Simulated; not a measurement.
# ZrTiN2 (P4/mmm): equation of state

How stiff is ZrTiN2 in PBE, and what volume does it want? The cell is scaled to several volumes.

Program: an electronic-structure code. These are calculated values, not measurements. Logs are shortened: lines on timing, memory, paths and dates and some standing lists are left out, and cuts for length are marked.

## 1. Starting point

Symmetry: P4/mmm, No. 123, tetragonal system. The conventional cell has a = 3.159 Å, b = 3.159 Å, c = 4.460 Å, α = 90.00°, β = 90.00°, γ = 90.00°. Around Zr (site symmetry 4/mmm) lie 6 N at 2.23 Å. Ti (site symmetry 4/mmm) has 6 N at 2.23 Å as nearest neighbours. N (site symmetry 4/mmm) is surrounded by 2 Ti at 2.23 Å and 4 Zr at 2.23 Å. Around N (site symmetry 4/mmm) lie 2 Zr at 2.23 Å and 4 Ti at 2.23 Å.

The cell comes from a database or a generator and needn't be the stable form of this composition.

## 2. Single point, PBE, 10.46 Å³/atom (volume scaled by 0.94)

Contents of input.yaml:

```yaml
crystal:
  lattice:
    - [3.0942607638, 0.0, 0.0]
    - [0.0, 3.0942607638, 0.0]
    - [0.0, 0.0, 4.3686239244]
  atoms:
    - { symbol: Zr, position: [0.0, 0.0, 0.0] }
    - { symbol: Ti, position: [0.5, 0.5, 0.5] }
    - { symbol: "N", position: [0.5, 0.5, 0.0] }
    - { symbol: "N", position: [0.0, 0.0, 0.5] }
hamiltonian:
  xc: pbe
  pseudopotentials: { kind: paw }
kpoints:
  mp_grid: { grid: [8, 8, 6] }
scf:
  occupations: { method: fermi_dirac, width: 0.05 }
output:
  forces: true
  stress: true
  eigenvalues: true
  write_density: true
  write_potential: true
  elf: true
  volumetric_format: npy
```

Potentials or basis: built-in PAW.

Command:

```
> dft run input.yaml --threads 2 --pin off --max-ram 5120MiB --backend cpu --events-out ev --progress --plain --runs-dir out
```

Log:

```text
Warning: RAYON_NUM_THREADS=2 ignored (pool sized by the plan → 2); use --threads N
Engine: dft, aarch64-unknown-linux-gnu
Pseudopotentials: kind: paw
Pseudopotential: Zr, paw, valence charge 12, recommended cutoff 420 eV (normal), Zr.paw
Pseudopotential: Ti, paw, valence charge 12, recommended cutoff 420 eV (normal), Ti.paw
Pseudopotential: N, paw, valence charge 5, recommended cutoff 420 eV (normal), N.paw
Functional definition: PBE
  parameter kappa = 0.804
  parameter beta = 0.06672455060314922
  exchange = pbe_x(kappa = kappa, mu = beta*pi^2/3)
  correlation = pbe_c(beta = beta)
Crystal: 4 atoms, lattice volume = 41.827 Å³
Basis set: ecut = 420 eV, 823 PW (Γ), exchange–correlation on 48×48×60 points (8 copies of the dense FFT grid, shifted against one another)
Bands: 21, of which v1, the nominal top of the filled ones, is band 17 counted from 1 (16 counted from 0)
Symmetry: 16 space group operations
Space group: P4/mmm (ITA 123), of the structure as read, at distance tolerance 3.5e-5 Å
k-points: 60 of 384
Non-local potential: Zr, projectors of the file, l = 0: 3, l = 1: 2, l = 2: 2, l = 3: 2
Non-local potential: Ti, projectors of the file, l = 0: 3, l = 1: 2, l = 2: 3, l = 3: 1
Non-local potential: N, projectors of the file, l = 0: 2, l = 1: 2, l = 2: 1
PAW form: soft (Blöchl's): semilocal exchange-correlation on the pseudo side does not see the compensation charge
PAW one-centre angular grid: Zr, 590 points (default); XC on 64 Gauss nodes
PAW one-centre angular grid: Ti, 590 points (default); XC on 64 Gauss nodes
PAW one-centre angular grid: N, 110 points (default); XC on 64 Gauss nodes
Initial density: superposition of atomic densities (neutral atoms: chi_scale 0, normalization atom), corrected by the library's trained network
Initial wavefunctions: pseudopotential atomic-orbital guess
Functional: x = pbe(κ = 0.804, μ = 0.2195149727645171), c = pbe(β = 0.06672455060314922)
SCF iter   1: F=—  HF=-7458.016730 eV  |F-HF|=—  |Δ(HF+E_count)|=         —  Δρ=3.03e-3  dr2=7.58e-3  ethr=1.77e-3  ⟨swp⟩=4.8  Hψ=5417  notcnv=0
preconditioner: auto → Kerker (q_TF=auto, 2.636 Å⁻¹)  [metal: Δε(μ)=0.021 eV  Ē_g=13.708 eV  σ=0.050 eV  W_gap=0.10  n_scr=14 (ndim 8)  ℏωp=28.1 eV  f_vac=0.000  D(μ)=2.59/eV (n_scr^D=28)]
SCF iter   2: F=—  HF=-7458.015284 eV  |F-HF|=—  |Δ(HF+E_count)|=   1.45e-3  Δρ=1.53e-3  dr2=2.27e-3  ethr=2.23e-5  ⟨swp⟩=1.1  Hψ=1748  notcnv=0
SCF iter   3: F=—  HF=-7458.014959 eV  |F-HF|=—  |Δ(HF+E_count)|=   3.26e-4  Δρ=2.87e-4  dr2=5.79e-5  ethr=6.67e-6  ⟨swp⟩=2.0  Hψ=1501  notcnv=0
SCF iter   4: F=—  HF=-7458.014942 eV  |F-HF|=—  |Δ(HF+E_count)|=   1.73e-5  Δρ=9.03e-5  dr2=5.99e-6  ethr=1.70e-7  ⟨swp⟩=2.2  Hψ=1800  notcnv=0
SCF iter   5: F=—  HF=-7458.014940 eV  |F-HF|=—  |Δ(HF+E_count)|=   1.50e-6  Δρ=2.40e-5  dr2=3.94e-7  ethr=1.76e-8  ⟨swp⟩=2.7  Hψ=2061  notcnv=0
SCF iter   6: F=-7458.014940 eV  HF=-7458.014940 eV  |F-HF|=9.21e-9  |Δ(HF+E_count)|=   7.27e-8  Δρ=7.14e-6  dr2=1.94e-8  ethr=2.94e-10  ⟨swp⟩=8.3  Hψ=7779  notcnv=0
SCF 1 converged in 6 iterations: F = -7458.014940 eV  dr2 = 1.94e-8
SCF converged after 6 iterations
Free energy (F): -7458.014940 eV
Harris-Foulkes:  -7458.014940 eV  (|F-HF|=9.21e-9)
Internal energy: -7457.994599 eV  (E = F + TS)
E sigma→0 (E₀):  -7458.004769 eV
Entropy (-TS):   -0.020341 eV (-5.085 meV/atom)
Fermi energy:    17.966787 eV
--- Per-component energies (eV) ---
  E_band       = -96.247554
  E_kinetic    = 880.273807
  E_local      = -1392.289872  (includes V_loc(G=0)·N_el)
  E_nonlocal   = 175.143816
  E_hartree    = 501.348003
  E_xc         = -385.759848
  E_vxc        = -474.440037  (∫ρ·V_xc dr)
  E_paw        = -4255.017133  (= ΣΔE_a)
  E_vpaw       = -287.633633  (= ΣTr[D̂ρ^β])
  E_aug_tail   = 0.000335  (compensation charges beyond the density's cutoff)
  E_ewald      = -2981.693706
  E_smearing   = -0.020341  (= −TS)
  E_closure    = 0.000000  (closes the sum)
  Σ components = -7458.014940   (vs F -7458.014940, Δ=0.00e0)
--- Forces (eV/Å), atoms counted from 1 ---
  atom   1  Zr    -0.00000000    -0.00000000     0.00000000
  atom   2  Ti     0.00000000     0.00000000     0.00000000
  atom   3  N      0.00000000     0.00000000     0.00000000
  atom   4  N      0.00000000     0.00000000     0.00000000
  max |Σ_I F_I| component: 1.30e-29 eV/Å
--- Stress (GPa, compression-positive) ---
       14.481329       0.000000       0.000000
        0.000000      14.481329       0.000000
        0.000000       0.000000      15.220933
  P = ⅓ Tr σ = 14.7279 GPa (147.279 kbar)
--- Band table (eV; the first three rows and the last of 60) ---
  k-point 0: bands = ["-39.8365", "-31.1013", "-16.1564", "-16.0252", "-16.0252", "-9.3795", "-8.9589", "-8.9589", "1.2595", "2.0998", "12.9088", "14.6071", "14.8308", "14.8308", "15.5823", "15.5823", "15.6568", "17.4549", "17.4549", "17.4956", "18.7272"]
  k-point 1: bands = ["-39.8363", "-31.1015", "-16.1556", "-16.0247", "-16.0247", "-9.4202", "-8.9595", "-8.9595", "1.4477", "2.2131", "12.5507", "14.4604", "14.7486", "14.7630", "14.7630", "15.2681", "15.2681", "17.2342", "17.9967", "17.9967", "18.7671"]
  k-point 2: bands = ["-39.8360", "-31.1019", "-16.1539", "-16.0236", "-16.0236", "-9.4998", "-8.9608", "-8.9608", "1.8219", "2.4873", "11.9244", "12.7839", "14.6158", "14.6158", "14.8815", "14.8815", "15.1505", "16.6076", "18.8533", "18.9381", "18.9381"]
  k-point 59: bands = ["-39.7923", "-30.9300", "-16.2215", "-16.2215", "-16.1103", "-9.6914", "-9.6914", "-9.3255", "2.1689", "3.3089", "12.2154", "12.2154", "12.4654", "12.5087", "13.6732", "13.6732", "18.5550", "18.5550", "19.7425", "19.7425", "20.0631"]
```

Wall time 1.7 s (2 threads of Arm Neoverse V2, shared host); peak memory 0.36 GiB.

What came out:

```
Free energy            : -7458.0149 eV
Pressure               : 14.7 GPa
Band gap on the k mesh : none (metal or under the smearing width)
```

Caveat: the pressure holds a Pulay correction of +0.5 GPa for the finite cutoff.

## 3. Single point, PBE, 10.68 Å³/atom (volume scaled by 0.96)

input.yaml, as its differences from that of step 2:

```diff
@@ -2,5 +2,5 @@
   lattice:
-    - [3.0942607638, 0.0, 0.0]
-    - [0.0, 3.0942607638, 0.0]
-    - [0.0, 0.0, 4.3686239244]
+    - [3.1160520505, 0.0, 0.0]
+    - [0.0, 3.1160520505, 0.0]
+    - [0.0, 0.0, 4.3993898952]
   atoms:
```

Potentials or basis: built-in PAW.

Command:

```
> dft run input.yaml --threads 2 --pin off --max-ram 5120MiB --backend cpu --events-out ev --progress --plain --runs-dir out
```

Wall time 1.8 s (2 threads of Arm Neoverse V2, shared host); peak memory 0.37 GiB.

The run converged. Its results:

| Quantity | Value |
| --- | --- |
| Free energy | -7458.0787 eV |
| Pressure | 8.3 GPa |
| Band gap on the k mesh | none (metal or under the smearing width) |

Caveat: the pressure holds a Pulay correction of +0.4 GPa for the finite cutoff.

## 4. Single point, PBE, 10.90 Å³/atom (volume scaled by 0.98)

input.yaml, as its differences from that of step 3:

```diff
@@ -2,5 +2,5 @@
   lattice:
-    - [3.1160520505, 0.0, 0.0]
-    - [0.0, 3.1160520505, 0.0]
-    - [0.0, 0.0, 4.3993898952]
+    - [3.1375427438, 0.0, 0.0]
+    - [0.0, 3.1375427438, 0.0]
+    - [0.0, 0.0, 4.429731474]
   atoms:
@@ -21,5 +21 @@
   eigenvalues: true
-  write_density: true
-  write_potential: true
-  elf: true
-  volumetric_format: npy
```

Command:

```
> dft run input.yaml --threads 2 --pin off --max-ram 5120MiB --backend cpu --events-out ev --progress --plain --runs-dir out
```

It took 1.3 s on 2 threads of Arm Neoverse V2, shared host; peak memory 0.36 GiB.

It converged, with:

```
Free energy            : -7458.1088 eV
Pressure               : 2.6 GPa
Band gap on the k mesh : none (metal or under the smearing width)
```

Caveat: the pressure holds a Pulay correction of +0.4 GPa for the finite cutoff.

## 5. Single point, PBE, 11.12 Å³/atom

input.yaml, as its differences from that of step 4:

```diff
@@ -2,5 +2,5 @@
   lattice:
-    - [3.1375427438, 0.0, 0.0]
-    - [0.0, 3.1375427438, 0.0]
-    - [0.0, 0.0, 4.429731474]
+    - [3.158743, 0.0, 0.0]
+    - [0.0, 3.158743, 0.0]
+    - [0.0, 0.0, 4.459663]
   atoms:
@@ -21 +21,5 @@
   eigenvalues: true
+  write_density: true
+  write_potential: true
+  elf: true
+  volumetric_format: npy
```

Command:

```
> dft run input.yaml --threads 2 --pin off --max-ram 5120MiB --backend cpu --events-out ev --progress --plain --runs-dir out
```

It took 1.8 s on 2 threads of Arm Neoverse V2, shared host; peak memory 0.37 GiB.

Results (log left out):

```yaml
Free_energy: -7458.1089 eV
Pressure: -2.5 GPa
Band_gap_on_the_k_mesh: none (metal or under the smearing width)
```

Caveat: the pressure holds a Pulay correction of +0.4 GPa for the finite cutoff.

## 6. Single point, PBE, 11.35 Å³/atom (volume scaled by 1.02)

input.yaml, as its differences from that of step 5:

```diff
@@ -2,5 +2,5 @@
   lattice:
-    - [3.158743, 0.0, 0.0]
-    - [0.0, 3.158743, 0.0]
-    - [0.0, 0.0, 4.459663]
+    - [3.1796624375, 0.0, 0.0]
+    - [0.0, 3.1796624375, 0.0]
+    - [0.0, 0.0, 4.4891980528]
   atoms:
@@ -21,5 +21 @@
   eigenvalues: true
-  write_density: true
-  write_potential: true
-  elf: true
-  volumetric_format: npy
```

Potentials or basis: built-in PAW.

Command:

```
> dft run input.yaml --threads 2 --pin off --max-ram 5120MiB --backend cpu --events-out ev --progress --plain --runs-dir out
```

Run time: 1.3 s. Hardware: 2 threads of Arm Neoverse V2, shared host; peak memory 0.36 GiB.

The run converged. Its results:

- Free energy: -7458.0816 eV
- Pressure: -7.2 GPa
- Band gap on the k mesh: none (metal or under the smearing width)

Caveat: the pressure holds a Pulay correction of +0.4 GPa for the finite cutoff.

## 7. Single point, PBE, 11.57 Å³/atom (volume scaled by 1.04)

input.yaml, as its differences from that of step 6:

```diff
@@ -2,5 +2,5 @@
   lattice:
-    - [3.1796624375, 0.0, 0.0]
-    - [0.0, 3.1796624375, 0.0]
-    - [0.0, 0.0, 4.4891980528]
+    - [3.2003101747, 0.0, 0.0]
+    - [0.0, 3.2003101747, 0.0]
+    - [0.0, 0.0, 4.5183495063]
   atoms:
@@ -21 +21,5 @@
   eigenvalues: true
+  write_density: true
+  write_potential: true
+  elf: true
+  volumetric_format: npy
```

Command:

```
> dft run input.yaml --threads 2 --pin off --max-ram 5120MiB --backend cpu --events-out ev --progress --plain --runs-dir out
```

Run time: 1.8 s. Hardware: 2 threads of Arm Neoverse V2, shared host; peak memory 0.37 GiB.

It converged, with:

| Item | Value |
| --- | --- |
| Free energy | -7458.0300 eV |
| Pressure | -11.3 GPa |
| Band gap on the k mesh | none (metal or under the smearing width) |

Caveat: the pressure holds a Pulay correction of +0.4 GPa for the finite cutoff.

## 8. Single point, PBE, 11.79 Å³/atom (volume scaled by 1.06)

input.yaml, as its differences from that of step 7:

```diff
@@ -2,5 +2,5 @@
   lattice:
-    - [3.2003101747, 0.0, 0.0]
-    - [0.0, 3.2003101747, 0.0]
-    - [0.0, 0.0, 4.5183495063]
+    - [3.2206948655, 0.0, 0.0]
+    - [0.0, 3.2206948655, 0.0]
+    - [0.0, 0.0, 4.5471295785]
   atoms:
@@ -21,5 +21 @@
   eigenvalues: true
-  write_density: true
-  write_potential: true
-  elf: true
-  volumetric_format: npy
```

Command:

```
> dft run input.yaml --threads 2 --pin off --max-ram 5120MiB --backend cpu --events-out ev --progress --plain --runs-dir out
```

It took 1.3 s on 2 threads of Arm Neoverse V2, shared host; peak memory 0.37 GiB.

It converged, with:

```
Free energy            : -7457.9564 eV
Pressure               : -15.1 GPa
Band gap on the k mesh : none (metal or under the smearing width)
```

Caveat: the pressure holds a Pulay correction of +0.4 GPa for the finite cutoff.

## 9. Equation of state, PBE

Potentials or basis: built-in PAW.

No new run: the results of the series are fitted here.

What came out:

```
Equilibrium volume                        : 11.01 Å³/atom
Bulk modulus at fixed shape and positions : 255 GPa
Pressure derivative of the bulk modulus   : 4.3
```

Energy against volume, from the lowest point:
| volume (Å³/atom) | energy (meV/atom) |
| --- | --- |
| 10.457 | 23.48 |
| 10.679 | 7.54 |
| 10.902 | 0.01 |
| 11.124 | 0.00 |
| 11.347 | 6.81 |
| 11.569 | 19.72 |
| 11.792 | 38.11 |

Caveat: the cell was scaled at fixed shape and fractional positions, which overstates the stiffness of a crystal with free parameters, most of all of layers and chains.
